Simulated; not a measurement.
Calculated quadrupolar parameters for TaNO

The cell is a structure deposited in the COD whose atoms were relaxed with PBE, the cell held.

Space group P2_1/c (No. 14); a = 4.9900, b = 5.0500, c = 5.2000 Å, β = 99.80°.

| site | Wyckoff | site symmetry | x | y | z |
| --- | --- | --- | --- | --- | --- |
| Ta | 4e | 1 | 0.2938 | 0.0457 | 0.2159 |
| N | 4e | 1 | 0.4429 | 0.7559 | 0.4798 |
| O | 4e | 1 | 0.0621 | 0.3258 | 0.3467 |

One atom of each set is listed.

Method: Kohn–Sham DFT, PBE, plane waves and PAW (field gradients read without the response of the frozen cores, which leaves them typically 4 to 6 % off), scalar-relativistic, 420 eV cutoff, Γ-centred 4×4×4 k-points, Fermi–Dirac smearing 0.02 eV.

C_Q = eQV_zz/h, which is 24.18 MHz for Q = 1 b and V_zz = 10²¹ V/m²; η = (V_xx − V_yy)/V_zz. ν_Q = 3|C_Q|/[2I(2I − 1)].

Ta-181: I = 7/2, Q = 3170 mb; ¹⁴N: I = 1, Q = 20.44 mb; O-17: I = 5/2, Q = -25.58 mb. Quadrupole moments are those of Pyykkö's year-2017 table.

(1) What field gradients does the calculation give at each kind of site?

## Answers

(1) 

| site | atoms | first shell | C_Q (MHz) | η | ν_Q (MHz) |
| --- | --- | --- | --- | --- | --- |
| Ta | 4 | 3 O at 2.02–2.17 Å, 4 N at 2.06–2.17 Å | -925 | 0.77 | 66.1 |
| N | 4 | 4 Ta at 2.06–2.17 Å | 0.569 | 0.48 | 0.853 |
| O | 4 | 3 Ta at 2.02–2.17 Å | 1.88 | 0.88 | 0.282 |

Without spin–orbit coupling the gradients at and beside Ta can be off by some per cent, at some sites by more.

The run behind this (12 atoms in its input) took 40 s of wall time on one thread of Intel Xeon Platinum 8488C (Sapphire Rapids), with a peak memory of 0.56 GiB. Command: `dft run input.yaml --threads 1 --pin off --max-ram 3072MiB --backend cpu --events-out ev --progress --plain --runs-dir out`. The host was shared with other jobs. The program was a development build.
